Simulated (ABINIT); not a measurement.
Crystal: CsCaF3.

```
Cs Ca F
1.0
     4.52053    0.00000    0.00000
     0.00000    4.52053    0.00000
     0.00000    0.00000    4.52053
Cs Ca F
1 1 3
Direct
  0.00000 0.00000 0.00000
  0.50000 0.50000 0.50000
  0.50000 0.50000 0.00000
  0.50000 0.00000 0.50000
  0.00000 0.50000 0.50000
```

The cell comes from a database or a generator and needn't be the stable form of this composition.

Base run:

- Program: ABINIT 10.8.3 (patched build)
- Functional: PBE
- Potentials or basis: PseudoDojo NC SR PBE v0.5 standard
- Cutoff: 980 eV
- k mesh: 4 × 4 × 4
- Occupations: fermi-dirac, width 0.05 eV
- Spin: no spin polarisation

Its results: band gap on the k mesh 7.20 eV, indirect (least direct gap 7.23 eV); pressure 1.0 GPa.

Q: The run is repeated on the same cell with these changes: functional from PBE to PBEsol; potentials or basis from PseudoDojo NC SR PBE v0.5 standard to unnamed-code PAW PBE default generated set, frozen core; cutoff from 980 eV to 435 eV. What comes out?

A: Band gap on the k mesh 6.98 eV, indirect (least direct gap 7.01 eV); pressure -1.1 GPa.

Caveats: spin-orbit coupling is left out, which moves the levels of the heavy elements; the cutoff is short for stress, so the pressure is rough (some runs); the PAW data sets were made with another functional, which shifts forces and pressure a little (some runs); the atomic spheres overlap (some runs).

A k mesh can miss the band edges.

Wall times with 5 atoms in the input: PBE single point, 72 s; PBEsol single point, 97 s. They ran on one thread of Intel Xeon at 2.7 GHz. Launch command: `abinit run.abi > log 2>&1`. The times give a sense of scale, and aren't a controlled comparison. The hosts were shared, so the times are rough.
